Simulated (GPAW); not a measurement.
The system is Cs2InAgCl6.

```
CELL_PARAMETERS angstrom
0.00000 5.23450 5.23450
5.23450 0.00000 5.23450
5.23450 5.23450 0.00000
ATOMIC_POSITIONS crystal
Cs 0.75000 0.75000 0.75000
Cs 0.25000 0.25000 0.25000
In 0.00000 0.00000 0.00000
Ag 0.50000 0.50000 0.50000
Cl 0.76021 0.76021 0.23979
Cl 0.23979 0.23979 0.76021
Cl 0.76021 0.23979 0.76021
Cl 0.23979 0.76021 0.76021
Cl 0.23979 0.76021 0.23979
Cl 0.76021 0.23979 0.23979
```

Base run:

- Program: GPAW 26.7.0
- Functional: PBEsol
- Potentials or basis: PAW data sets generated in the run's folder for this functional
- Cutoff: 600 eV
- Basis: pw
- k mesh: 4 × 4 × 4
- Occupations: fermi-dirac, width 0.05 eV
- Spin: no spin polarisation
- Hubbard terms: Ag d U = 4 eV

Its results: band gap on the k mesh 1.60 eV, direct; pressure -0.3 GPa; largest force 0.210 eV/Å.

Problem. The run is repeated on the same cell with these changes: hubbard terms from Ag d U = 4 eV to Ag d U = 6 eV. What comes out?

Solution. Band gap on the k mesh 1.83 eV, direct; pressure -0.2 GPa; largest force 0.175 eV/Å.

Caveats: spin-orbit coupling is left out, which moves the levels of the heavy elements.

Timing: two timed runs behind this (PBEsol+U single point; inputs of 10 atoms) took 2.3 min of wall time each, on one thread of Arm Neoverse V2. The hosts were shared, so the times are rough.
